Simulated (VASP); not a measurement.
# FeO: kinetic-energy density

FeO, Fm-3m (no. 225), 2 atoms in the cell. PBE; PAW potentials Fe, O (PBE set).

## Input

INCAR:
```
SYSTEM = FeO
PREC = Accurate
ENCUT = 520
EDIFF = 1E-7
ISMEAR = 0
SIGMA = 0.02
LREAL = .False.
LASPH = .True.
ALGO = Normal
NELM = 100
ISIF = 2
LWAVE = .False.
LCHARG = .True.
ISPIN = 2
MAGMOM = 3 0
LORBIT = 11
LMAXMIX = 4
LTAU = .True.
```

KPOINTS:
```
k-points
0
Gamma
  9 9 9
```

POSCAR:
```
FeO
1.0
    0.0000000000      2.1554000000      2.1554000000
    2.1554000000      0.0000000000      2.1554000000
    2.1554000000      2.1554000000      0.0000000000
Fe O
1 1
Direct
    0.0000000000      0.0000000000      0.0000000000
    0.5000000000      0.5000000000      0.5000000000
```

Commands:
```
cat potpaw_PBE.64/Fe/POTCAR potpaw_PBE.64/O/POTCAR > POTCAR
mpirun -np 1 vasp_std > vasp.out
```

## Result

- Kinetic energy of the pseudo orbitals (eV): 186.44

Limits: one Fe atom in the cell forces ferromagnetic order, where such compounds are often antiferromagnetic.

VASP 6.6.1 took 14 s on 1 core (AMD EPYC 9R45 (Zen 5)), a shared host.
